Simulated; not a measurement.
Run record: elastic constants by finite strains of ZnCu (Pm-3m)

Computed with r²SCAN, all-electron LAPW, scalar-relativistic; not a measurement.

The cell comes from a PAW relaxation under the same functional.

Launched as:

```sh
dft run input.yaml --threads 1 --pin off --max-ram 2560MiB --backend cpu --events-out ev --progress --plain --runs-dir out
```

Input file:

```yaml
crystal:
  lattice:
    - [2.91869652452, 0.0, 0.0]
    - [0.0, 2.91869652452, 0.0]
    - [0.0, 0.0, 2.91869652452]
  atoms:
    - { symbol: Zn, position: [0.5, 0.5, 0.5] }
    - { symbol: Cu, position: [0.0, 0.0, 0.0] }
kpoints:
  mp_grid: { grid: [14, 14, 14] }
scf:
  occupations: { method: fermi_dirac, width: 0.05 }
hamiltonian:
  xc: r2scan
  pseudopotentials: { kind: all_electron, lapw: { basis_error: 0.001 } }
elastic:
  mode: relaxed_ion
  stencil: four_point
  amplitude: 0.003
```

Output:

```
Warning: RAYON_NUM_THREADS=1 ignored (pool sized by the plan → 1); use --threads N
LAPW: plane waves up to 9.225 Å⁻¹, error target 1.0e-3 eV per atom; small_component_spin mean_spin; Cu in spheres of 1.227 Å, 19 of its electrons in bands, Dirac shells []; Zn in spheres of 1.225 Å, 20 of its electrons in bands, ...
Engine: dft, aarch64-unknown-linux-gnu
Pseudopotentials: kind: all_electron
Pseudopotential: Zn, LAPW, valence charge 20, lapw/all_electron/scalar/gaussian/Zn, Koelling and Harmon's equation, gaussian nucleus
Pseudopotential: Cu, LAPW, valence charge 19, lapw/all_electron/scalar/gaussian/Cu, Koelling and Harmon's equation, gaussian nucleus
Functional definition: r2SCAN
  parameter k0 = 0.174
  parameter k1 = 0.065
  parameter a1 = 4.9479
  exchange = r2scan_x(k0 = k0, k1 = k1, a1 = a1)
  correlation = r2scan_c
Crystal: 2 atoms, lattice volume = 24.864 Å³
Basis set: ecut = 324.2271696992008 eV, 341 PW (Γ), exchange–correlation at level 3
Bands: 24, of which v1, the nominal top of the filled ones, is band 20 counted from 1 (19 counted from 0)
Symmetry: 48 space group operations
Space group: Pm-3m (ITA 221), of the structure as read, at distance tolerance 2.9e-5 Å
k-points: 120 of 2744
Non-local potential: Zn, projectors of the file, none
Non-local potential: Cu, projectors of the file, none
Initial density: superposition of atomic densities (chi_scale 0.1, normalization cell, long waves kept (reshape's long-wave potential 0.00 eV rms))
Initial wavefunctions: plane waves of lowest kinetic energy (no species holds an atomic orbital)
Functional: x = r2scan, c = r2scan; τ floored in thin density (d = 2e-4 eV/Å³)
iter 1 solved again at ethr=8.57e-4 eV; its pass at ethr=1.00e-1 eV (dr2=3.34e-1 eV) is discarded
SCF iter   1: F=—  HF=-93923.792138 eV  |F-HF|=—  |Δ(HF+E_count)|=         —  Δρ=4.15e-2  dr2=3.35e-1  dr2_τ=3.21e0  ethr=8.57e-4  ⟨swp⟩=2.3  Hψ=18159  notcnv=0
[... 167 lines left out ...]
  C = ∂σ_k/∂η_j (tension-positive GPa; Voigt order 11 22 33 23 13 12):
       181.682    109.937    109.937     -0.000     -0.000     -0.000
       109.937    181.682    109.937     -0.000     -0.000     -0.000
       109.937    109.937    181.682     -0.000     -0.000     -0.000
         0.000     -0.000      0.000    107.608     -0.000      0.000
        -0.000     -0.000      0.000     -0.000    107.608     -0.000
         0.000     -0.000      0.000      0.000      0.000    107.608
  reference stress σ⁰ (GPa):      0.071      0.071      0.071      0.000      0.000     -0.000
  no Pulay correction (none for the plane-wave cutoff is built on LAPW): the batch's stresses and constants are at fixed plane waves
  C* (energy form; C + prestress term) asymmetry max|C*_kj − C*_jk| = 1.421e-14 GPa — a small one proves nothing (zero by symmetry where the batch's group is 432, −43m or m−3m); a large one is finite-difference/SCF noise where ...
  moduli (Voigt/Reuss/Hill, GPa): K = 133.85/133.85/133.85   G = 78.91/59.79/69.35   E = 177.41   ν = 0.279
  mechanically stable: yes (min eigenvalue of sym C = 71.74 GPa)
  where every solve meets its electron count the energy-path curvature estimates C_jj along a normal strain and C_jj − ¼(σ⁰_aa + σ⁰_bb) along a shear (ab), closely only under elastic.basis: deformed
  strain η (Voigt 11):  stress-route row diagonal C_11 = 181.68 GPa, energy-path curvature d²(F+E_count)/dδ²/Ω₀ = 181.69 GPa
    cells at ±δ against ±2δ: C11 181.43 and 180.67 GPa, apart by 0.42 % of the column's largest entry
         δ    σ_11 (GPa)             F (eV)   n_scf  n_hpsi   n_pw
    -6.000e-3      -1.0256      -93923.2442831       8  218240    341   relax 0 steps, max|allowed force component| 9.86e-32 eV/Å
    -3.000e-3      -0.4767      -93923.2446331       8  219465    341   relax 0 steps, max|allowed force component| 4.93e-31 eV/Å
     3.000e-3       0.6119      -93923.2445690       8  218459    341   relax 0 steps, max|allowed force component| 3.45e-31 eV/Å
     6.000e-3       1.1424      -93923.2441605       9  236945    341   relax 0 steps, max|allowed force component| 1.48e-30 eV/Å
  strain η (Voigt 23):  stress-route row diagonal C_44 = 107.61 GPa, energy-path curvature d²(F+E_count)/dδ²/Ω₀ = 107.59 GPa
    cells at ±δ against ±2δ: C44 107.64 and 107.73 GPa, apart by 0.08 % of the column's largest entry
         δ    σ_23 (GPa)             F (eV)   n_scf  n_hpsi   n_pw
    -6.000e-3      -0.6464      -93923.2444271       9  376226    341   relax 0 steps, max|allowed force component| 4.73e-30 eV/Å
    -3.000e-3      -0.3229      -93923.2446527       8  349226    341   relax 0 steps, max|allowed force component| 3.94e-31 eV/Å
     3.000e-3       0.3229      -93923.2446527       9  379178    341   relax 0 steps, max|allowed force component| 5.92e-31 eV/Å
     6.000e-3       0.6464      -93923.2444271       8  345175    341   relax 0 steps, max|allowed force component| 5.92e-31 eV/Å
```

Self-consistency was reached.

**Elastic constants**

Elastic constants of a crystal by Kohn-Sham DFT: slopes of the stress over finite engineering strains of the given cell, Voigt indices, Cartesian axes as in the input.

```json
{"Pressure at rest": "-0.071 GPa", "Least elastic eigenvalue": "71.74 GPa", "Elastically stable": "yes"}
```

| index | elastic (GPa) |
| --- | --- |
| 11 | 181.7 |
| 12 | 109.9 |
| 44 | 107.6 |

**Strained cells**

Stress of each strained cell less that at rest, tension positive.

```
strain component  strain  stress xx (GPa)  stress yy (GPa)  stress zz (GPa)  stress yz (GPa)  stress xz (GPa)  stress xy (GPa)  relaxation steps
              xx  -0.006           -1.096          -0.6791          -0.6791                0                0                0                 0
              xx  -0.003          -0.5472          -0.3344          -0.3344                0                0                0                 0
              xx   0.003           0.5414            0.326            0.326                0                0                0                 0
              xx   0.006            1.072           0.6461           0.6461                0                0                0                 0
              yz  -0.006          -0.0081          -0.0048          -0.0048          -0.6464                0                0                 0
              yz  -0.003           -0.002          -0.0012          -0.0012          -0.3229                0                0                 0
              yz   0.003           -0.002          -0.0012          -0.0012           0.3229                0                0                 0
              yz   0.006          -0.0081          -0.0048          -0.0048           0.6464                0                0                 0
```

Elastic moduli:

Hill averages of a grain aggregate, Debye temperature from the mean sound speed over directions.

```json
{"Bulk modulus": "133.9 GPa", "Shear modulus": "69.35 GPa", "Young modulus": "177.4 GPa", "Poisson ratio": "0.2791", "Bulk over shear modulus": "1.93", "Elastic anisotropy index": "1.6", "Least young modulus": "98.79 GPa", "Largest young modulus": "254.6 GPa", "Longitudinal sound speed": "5127 m/s", "Transverse sound speed": "2838 m/s", "Elastic debye temperature": "397.5 K", "Linear compressibility (x, y, z)": "2.49, 2.49, 2.49 1/TPa", "Zener ratio": "3", "Cauchy pressure": "2.33 GPa"}
```

Known limits: responses of metals move with mesh and smearing.

Cost: 18 min on 1 thread of Arm Neoverse N1, on a shared host, peak memory 1.5 GiB.
